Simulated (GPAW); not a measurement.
# GdTe (Fm-3m) in GPAW: equation of state

How stiff is GdTe in PBE, and what volume does it want? The cell is scaled to several volumes.

All numbers are computed with GPAW 26.7.0; they aren't measurements. Logs are shortened: lines on timing, memory, paths and dates and some standing lists are left out, and cuts for length are marked. The log counts tension as positive stress, the text compression.

## 1. The structure

The structure is cubic, space group Fm-3m (No. 225). The conventional cell has a = 6.226 Å, b = 6.226 Å, c = 6.226 Å, α = 90.00°, β = 90.00°, γ = 90.00°. Gd (site symmetry m-3m) is surrounded by 6 Te at 3.11 Å. Te (site symmetry m-3m) is surrounded by 6 Gd at 3.11 Å.

The cell comes from a database or a generator and needn't be the stable form of this composition.

## 2. Equation of state, PBE, collinear spin, ferromagnetic start

The input, run.py:

```python
from ase.eos import EquationOfState
from ase.io import Trajectory, read
from ase.units import GPa
from gpaw import GPAW, PW

atoms = read('POSCAR')
atoms.set_initial_magnetic_moments([7.0, 0.0])

traj = Trajectory('eos.traj', 'w')
volumes, energies = [], []
for x in [0.94, 0.96, 0.98, 1.0, 1.02, 1.04, 1.06]:
    a = atoms.copy()
    a.set_cell(atoms.cell * x**(1 / 3), scale_atoms=True)
    calc = GPAW(mode=PW(800),
                xc='PBE',
                kpts={'size': (7, 7, 7), 'gamma': True},
                occupations={'name': 'fermi-dirac', 'width': 0.05},
                nbands=25,
                convergence={'density': 1e-05, 'energy': 1e-05},
                maxiter=150,
                txt=f'eos-{x:.2f}.txt')
    a.calc = calc
    energies.append(a.get_potential_energy(force_consistent=True))
    volumes.append(a.get_volume())
    p = -a.get_stress()[:3].mean() / GPa
    calc.write(f'eos-{x:.2f}.gpw')
    traj.write(a)
    print(f'{x:.2f} {volumes[-1]:10.4f} A^3 {energies[-1]:14.6f} eV {p:9.3f} GPa', flush=True)

v0, e0, B = EquationOfState(volumes, energies, eos='birchmurnaghan').fit()
print(f'V0 = {v0:.4f} A^3, E0 = {e0:.6f} eV, B0 = {B / GPa:.2f} GPa')
```

The input, POSCAR:

```
GdTe
1.0
    0.0000000000      3.1129287316      3.1129287316
    3.1129287316      0.0000000000      3.1129287316
    3.1129287316      3.1129287316      0.0000000000
Gd Te
1 1
Direct
    0.0000000000      0.0000000000      0.0000000000
    0.5000000000      0.5000000000      0.5000000000
```

Potentials or basis: GPAW PAW data sets (gpaw-data 1.2.1), pw.

Run with:

```
OMP_NUM_THREADS=1 python run.py
```

Output:

```text
__  _  _
 | _ |_)|_||  |
 |__||  | ||/\| - 26.7.0

Input parameters:
  mode=PW(ecut=800.0),
  convergence={'density': 1e-05, 'energy': 1e-05},
  kpts=MonkhorstPack(size=(7, 7, 7), gamma=True),
  maxiter=150,
  nbands=25,
  occupations=Occupations(name='fermi-dirac', width=0.05),
  xc=XC(name='PBE')

Diagonalizing LCAO Hamiltonian
Converting LCAO to pw mode

                Te

       Gd

Atoms  # Å, Bohr magnetons
|   | symbol |        x |        y |        z |    initial magnetic moments |
|---|--------|----------|----------|----------|-----------------------------|
| 0 |     Gd | 0.000000 | 0.000000 | 0.000000 | ( 0.0000,  0.0000,  7.0000) |
| 1 |     Te | 3.049382 | 3.049382 | 3.049382 | ( 0.0000,  0.0000,  0.0000) |

Unit cell  # Å
| periodic |        x |        y |        z |  lengths |    angles |
|----------|----------|----------|----------|----------|-----------|
|      yes | 0.000000 | 3.049382 | 3.049382 | 4.312477 | 60.000000 |
|      yes | 3.049382 | 0.000000 | 3.049382 | 4.312477 | 60.000000 |
|      yes | 3.049382 | 3.049382 | 0.000000 | 4.312477 | 60.000000 |

Number of symmetries: 48
[... 51 lines left out ...]

BZ-sampling:
  Number of BZ points: 343
  Number of IBZ points: 20

  Monkhorst-Pack size: [7, 7, 7]
  Monkhorst-Pack shift: [0, 0, 0]

K-points  # in reciprocal-cell coordinates
|     |                                coordinates |     weight |
|-----|--------------------------------------------|------------|
|   0 | (  0.00000000,   0.00000000,   0.00000000) | 0.00291545 |
|   1 | (  0.14285714,   0.14285714,   0.00000000) | 0.01749271 |
|   2 | (  0.14285714,   0.14285714,   0.14285714) | 0.02332362 |
|   3 | (  0.28571429,   0.14285714,   0.14285714) | 0.03498542 |
|   4 | (  0.28571429,   0.28571429,   0.00000000) | 0.01749271 |
|   5 | (  0.28571429,   0.28571429,   0.14285714) | 0.06997085 |
|   6 | (  0.28571429,   0.28571429,   0.28571429) | 0.02332362 |
|   7 | (  0.42857143,  -0.28571429,  -0.28571429) | 0.03498542 |
|   8 | (  0.42857143,   0.28571429,  -0.42857143) | 0.13994169 |
|   9 | (  0.42857143,   0.28571429,  -0.28571429) | 0.06997085 |
| ... |                                            |            |
|  19 | (  0.42857143,   0.42857143,   0.42857143) | 0.02332362 |

Plane wave coefficients: 2939
Cutoff: 800.0 eV

Spin-components: 2 (collinear spins)
Bands:           25
Projectors:      13
Spin-degeneracy: 1
Datatype:        complex128

Parallelization:
  kpt:    1
  domain: 1
  band:   1

Density:
  Valence electrons: 24.0
  Components: 2
  Grid points: [30 30 30]
  Charge: 0.0  # |e|

Potential:
  Grid points: [30 30 30]

species:
  Gd:
    name:    Gadolinium
    Z:       64.0
    valence: 18
    core:    46
    charge:  0.0  # [|e|]
    compensation charges:
      type: gauss
      rc: 0.35  # [Å]
      lmax: 2
    cutoffs:
      filter: 1.17  # [Å]
      core: 1.83  # [Å]
    projectors
    | kind |    occ | energy [eV] | rcut [Å] |
    |------|--------|-------------|----------|
    |   5s |  2.000 |     -49.740 |    1.164 |
    |   6s |  2.000 |      -4.126 |    1.164 |
    |   5p |  6.000 |     -27.264 |    1.164 |
    |   6p |  0.000 |      -1.333 |    1.164 |
    |   5d |  1.000 |      -2.532 |    1.164 |
    |   4f |  7.000 |      -8.689 |    1.164 |
    |    d |        |      24.679 |    1.164 |
    |    f |        |      18.522 |    1.164 |

    Using partial waves for Gd as LCAO basis

  Te:
    name:    Tellurium
    Z:       52.0
    valence: 6
    core:    46
    charge:  0.0  # [|e|]
    compensation charges:
      type: gauss
      rc: 0.36  # [Å]
      lmax: 2
    cutoffs:
      filter: 2.09  # [Å]
      core: 3.17  # [Å]
    projectors
    | kind |    occ | energy [eV] | rcut [Å] |
    |------|--------|-------------|----------|
    |   5s |  2.000 |     -15.089 |    1.180 |
    |   5p |  4.000 |      -5.955 |    1.196 |
    |    s |        |      12.123 |    1.180 |
    |    p |        |      21.256 |    1.196 |
    |    d |        |       0.000 |    1.238 |

    Using partial waves for Te as LCAO basis

Reference energy: -491492.257359  # eV

eigensolver:
  PPCG
  Converge bands: occupied
  niter=2

density mixing:
  MSR1-Mixer
  Pratt-step length: 0.05
  Maximum mixing coefficient: 0.75
  Old densities: 10
  SVD Regularization: 0.005
  Good broyden scale: 1.0
  Trust region scale: 1.0
  Backstep threshold: 4.0
  History deletion threshold: 6.0
  Fourier metric: weight=20.0, sigma=0.015

occupation numbers:
  Fermi-Dirac:
    width: 0.0500  # eV

poisson solver:
  ecut: 6400.0  # eV

xc functional:
  name: PBE with 2 nearest neighbor stencil

convergence criteria:
- Maximum integral of absolute [dens]ity change: 1e-05 electrons / valence electron
- Maximum [total energy] change in last 3 cyles: 1e-05 eV / valence electron
- Maximum integral of absolute [eigenst]ate change: 4e-08 eV^2 / valence electron
maximum number of iterations: 150

SCF iterations
|iter     | |      energy | eigst |  dens |  magmom |
|---------|-|-------------|-------|-------|---------|
|iter:   1| |  -27.308055 | +0.35 |       |  +6.9968|
|iter:   2| |  -21.239074 | -0.60 | -0.42 |  +6.8992|
|iter:   3| |  -20.535031 | -1.59 | -1.07 |  +6.9195|
|iter:   4| |  -19.770467 | -0.81 | -1.13 |  +7.0057|
|iter:   5| |  -19.651366 | -2.03 | -1.25 |  +6.9573|
|iter:   6| |  -20.062332 | -1.62 | -1.36 |  +6.9773|
|iter:   7| |  -19.667078 | -1.65 | -1.08 |  +6.8951|
|iter:   8| |  -19.671626 | -2.84 | -1.47 |  +6.7899|
|iter:   9| |  -19.673786 | -4.63 | -1.93 |  +6.7874|
|iter:  10| |  -19.675033 | -3.72 | -1.91 |  +6.7736|
|iter:  11| |  -19.679237 | -3.98 | -2.03 |  +6.7914|
|iter:  12| |  -19.678465 | -3.55 | -2.07 |  +6.7986|
|iter:  13| |  -19.680939 | -4.24 | -2.35 |  +6.8142|
|iter:  14| |  -19.679804 | -4.42 | -2.41 |  +6.8301|
|iter:  15| |  -19.679673 | -5.59 | -3.10 |  +6.8341|
|iter:  16| |  -19.679654c| -7.11 | -3.80 |  +6.8349|
|iter:  17| |  -19.679652c| -7.48c| -4.51 |  +6.8350|
|iter:  18| |  -19.679652c| -8.44c| -5.14c|  +6.8349|

Converged in 18 steps
Energy contributions relative to reference atoms: (reference = -491492.257359)

Energy contributions:
  Kinetic:          66.055046
  Coulomb:         -58.911121
  Zero:             -0.687724
  External:          0.000000
  Xc:              -26.125798
  Entropy:          -0.020110
  Spinorbit:         0.000000
  ----------------------------
  Free energy:     -19.689707
  Extrapolated:    -19.679652

dipole moment: (-33.840513, -33.840513, -33.840513)  # |e|*Ang

Total magnetic moment: (0.000000, 0.000000, 6.834942)

Local magnetic moments
|        x |        y |         z |
|----------|----------|-----------|
| 0.000000 | 0.000000 |  6.703259 |  # Gd   0
| 0.000000 | 0.000000 | -0.028084 |  # Te   1

Fermi level: 9.936
Eigenvalues  # (at kpt = [0.000, 0.000, 0.000])
| band index |      eig [eV] | occ [0-1] |      eig [eV] | occ [0-1] |
|------------|---------------|-----------|---------------|-----------|
|          0 |       -35.706 |     1.000 |       -32.672 |     1.000 |
|        ... |               |           |               |           |
|          5 |         5.152 |     1.000 |         7.652 |     1.000 |
|          6 |         5.152 |     1.000 |         7.652 |     1.000 |
|          7 |         5.152 |     1.000 |         7.652 |     1.000 |
|          8 |         5.307 |     1.000 |        10.206 |     0.005 |
|          9 |         5.350 |     1.000 |        10.236 |     0.002 |
|         10 |         5.350 |     1.000 |        10.236 |     0.002 |
[... 8 lines left out ...]
|         19 |        10.385 |     0.000 |        11.035 |     0.000 |
|         20 |        11.623 |     0.000 |        11.848 |     0.000 |
|        ... |               |           |               |           |
|         24 |        21.448 |     0.000 |        22.157 |     0.000 |

No gap
No difference between direct/indirect transitions

Stress tensor  # eV/Ang^3
|         x |         y |         z |
|-----------|-----------|-----------|
| -0.028914 | -0.000000 | -0.000000 |
| -0.000000 | -0.028914 |  0.000000 |
| -0.000000 |  0.000000 | -0.028914 |

# Writing to eos-0.94.gpw (mode='')
```

stdout:

```text
0.94    56.7107 A^3     -19.689707 eV     4.633 GPa
0.96    57.9174 A^3     -19.719222 eV     3.141 GPa
0.98    59.1240 A^3     -19.738083 eV     1.804 GPa
1.00    60.3306 A^3     -19.747408 eV     0.608 GPa
1.02    61.5372 A^3     -19.748209 eV    -0.463 GPa
1.04    62.7438 A^3     -19.741354 eV    -1.422 GPa
1.06    63.9504 A^3     -19.727704 eV    -2.278 GPa
V0 = 61.0480 A^3, E0 = -19.748847 eV, B0 = 53.57 GPa
```

eos-0.98.txt:

```text
SCF iterations
|iter     | |      energy | eigst |  dens |  magmom |
|---------|-|-------------|-------|-------|---------|
|iter:   1| |  -27.199425 | +0.34 |       |  +6.9968|
|iter:   2| |  -21.258634 | -0.59 | -0.42 |  +6.9021|
|iter:   3| |  -20.581231 | -1.59 | -1.07 |  +6.9228|
|iter:   4| |  -19.866661 | -0.79 | -1.13 |  +7.0129|
[... 64 lines left out ...]
|        ... |               |           |               |           |
|         24 |        20.574 |     0.000 |        21.261 |     0.000 |

No gap
No difference between direct/indirect transitions

Stress tensor  # eV/Ang^3
|         x |         y |         z |
|-----------|-----------|-----------|
| -0.011261 | -0.000000 |  0.000000 |
| -0.000000 | -0.011261 |  0.000000 |
|  0.000000 |  0.000000 | -0.011261 |

# Writing to eos-0.98.gpw (mode='')
```

It took 17 min on 1 thread of Arm Neoverse V1, shared host; peak memory 0.5 GiB.

What came out:

* Equilibrium volume: 30.52 Å³/atom
* Bulk modulus: 54 GPa
* Pressure derivative of the bulk modulus: 4.6

Energy against volume, from the lowest point:
```
volume (Å³/atom)  energy (meV/atom)
          28.355              29.25
          28.959              14.49
          29.562               5.06
          30.165               0.40
          30.769               0.00
          31.372               3.43
          31.975              10.25
```

Caveat: one-centre terms of the f shell are cut off; spin-orbit coupling is left out, which moves the levels of the heavy elements; without U or exact exchange the f levels are misplaced, which can shift volumes. The state reached can hang on the start; a lower one may exist.
